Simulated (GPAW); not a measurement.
The system is HfC.

```
CELL_PARAMETERS angstrom
0.00000 2.32500 2.32500
2.32500 0.00000 2.32500
2.32500 2.32500 0.00000
ATOMIC_POSITIONS crystal
Hf 0.50000 0.50000 0.50000
C 0.00000 0.00000 0.00000
```

| Property | Result |
| --- | --- |
| Program | GPAW 26.7.0 |
| Task | relaxation of cell and atoms |
| Functional | RPBE |
| Potentials or basis | the program's PAW data sets (release 1.2.1) made for this functional |
| Cutoff | 800 eV |
| Basis | pw |
| k mesh | 10 × 10 × 10 |
| Occupations | fermi-dirac, width 0.05 eV |
| Spin | no spin polarisation |

At the start: pressure 5.7 GPa; volume 12.57 Å³/atom.

Question: Where does the relaxation end?

Answer: Over 3 steps the energy falls by 5.6 meV/atom and the volume is 12.87 Å³/atom (+2.4 %); space group Fm-3m (No. 225, to 0.05 Å).

Step by step:
```
step  energy change (eV)  largest force (eV/Å)  pressure (GPa)  volume (Å³)
   1              0.0000                0.0000            5.72        25.14
   2             -0.0071                0.0000            3.34        25.38
   3             -0.0112                0.0000            0.08        25.73
```

Final structure:
```cif
data_structure
_symmetry_space_group_name_H-M 'P 1'
_symmetry_Int_Tables_number 1
_cell_length_a 3.3138
_cell_length_b 3.3138
_cell_length_c 3.3138
_cell_angle_alpha 60.000
_cell_angle_beta 60.000
_cell_angle_gamma 60.000
_cell_volume 25.73
loop_
_atom_site_label
_atom_site_type_symbol
_atom_site_fract_x
_atom_site_fract_y
_atom_site_fract_z
_atom_site_occupancy
Hf1 Hf 0.50000 0.50000 0.50000 1
C1 C 0.00000 0.00000 0.00000 1
```

Caveat: the real-space grid changes only in steps as the cell moves.

Timing: the RPBE cell relaxation behind this (2 atoms in its input) took 71 s of wall time on one thread of Arm Neoverse V1. The host was shared, so the time is rough.
